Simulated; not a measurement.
Crystal: CdTe.

```
Te Cd
1.0
     0.00000    3.20500    3.20500
     3.20500    0.00000    3.20500
     3.20500    3.20500    0.00000
Te Cd
1 1
Cartesian
  4.8075 4.8075 4.8075
  0.0000 0.0000 0.0000
```

```yaml
Program: an electronic-structure code
Task: relaxation of cell and atoms
Functional: RPBE
Potentials_or_basis: all-electron LAPW, scalar-relativistic
Basis_error_allowed: 0.001 eV/atom
k_mesh: 7 × 7 × 7
Occupations: fermi-dirac, width 0.05 eV
Spin: no spin polarisation
```

At the start: volume 32.92 Å³/atom.

Where does the relaxation end?

Over 3 steps the energy falls by 82.0 meV/atom and the volume is 37.98 Å³/atom (+15.3 %); space group F-43m (No. 216, to 0.05 Å).

The path:
```
step  energy change (eV)  largest force (eV/Å)  volume (Å³)
   1              0.0000                0.0000        65.84
   2             -0.1639                0.0000        75.95
   3             -0.1639                0.0000        75.95
```

Final structure:
```
Te Cd
1.0
     0.00000    3.36124    3.36124
     3.36124    0.00000    3.36124
     3.36124    3.36124    0.00000
Te Cd
1 1
Direct
  0.75000 0.75000 0.75000
  0.00000 0.00000 0.00000
```

Caveat: the volume moved by over 15 %; the volume moved by +15 % from the deposited cell, more than functionals usually miss.

Cost: the RPBE cell relaxation behind this (2 atoms in its input) needed 34 s (wall time) on one thread of Arm Neoverse V1, with a peak memory of 0.32 GiB. Command: `dft run input.yaml --threads 1 --pin off --max-ram 3072MiB --backend cpu --events-out ev --progress --plain --runs-dir out`. The host was shared, so the time is rough. The program was a development build.
